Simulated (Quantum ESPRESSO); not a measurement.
CdTe:

```xyz
4
Lattice="4.6333 0.0000 0.0000 -2.3166 4.0125 0.0000 0.0000 0.0000 7.6024" Properties=species:S:1:pos:R:3 pbc="T T T"
Te    2.3166    1.3375    6.6494
Te    0.0000    2.6750    2.8481
Cd    2.3166    1.3375    3.8040
Cd    0.0000    2.6750    0.0028
```

Measurements of this composition are mostly on another form, of space group No. 216.

Base run:

* Program: Quantum ESPRESSO 7.5
* Functional: WC
* Potentials or basis: GBRV 1.5 PBE
* Cutoff: 612 eV
* Density cutoff: 4898 eV
* k mesh: 4 × 4 × 2, shifted
* Occupations: fermi-dirac, width 0.05 eV
* Spin: no spin polarisation

Its results: pressure -0.8 GPa; largest force 0.011 eV/Å.

Question: After a change of settings the same cell gave: pressure 3.7 GPa; largest force 0.025 eV/Å. Which change was it?
A. functional from WC to PBEsol; potentials or basis from GBRV 1.5 PBE to GBRV 1.5 PBEsol
B. functional from WC to BLYP
C. functional from WC to LDA; potentials or basis from GBRV 1.5 PBE to GBRV 1.5 LDA
D. functional from WC to AM05

Answer: B.

BLYP binds less tightly than WC, so the same cell stands under more pressure.

Caveats: the potentials were made for another functional, which shifts forces and pressure; the cell is more than 3 GPa from zero pressure, which shifts response properties (some runs).

Run times: 5 timed runs behind this (inputs of 4 atoms) needed 2.8 to 8.9 min of wall time each (median 3.5 min), on one thread of Intel Xeon Platinum 8488C (Sapphire Rapids) or Intel Xeon at 2.5 GHz (Skylake/Cascade Lake). The hosts were shared with other jobs.
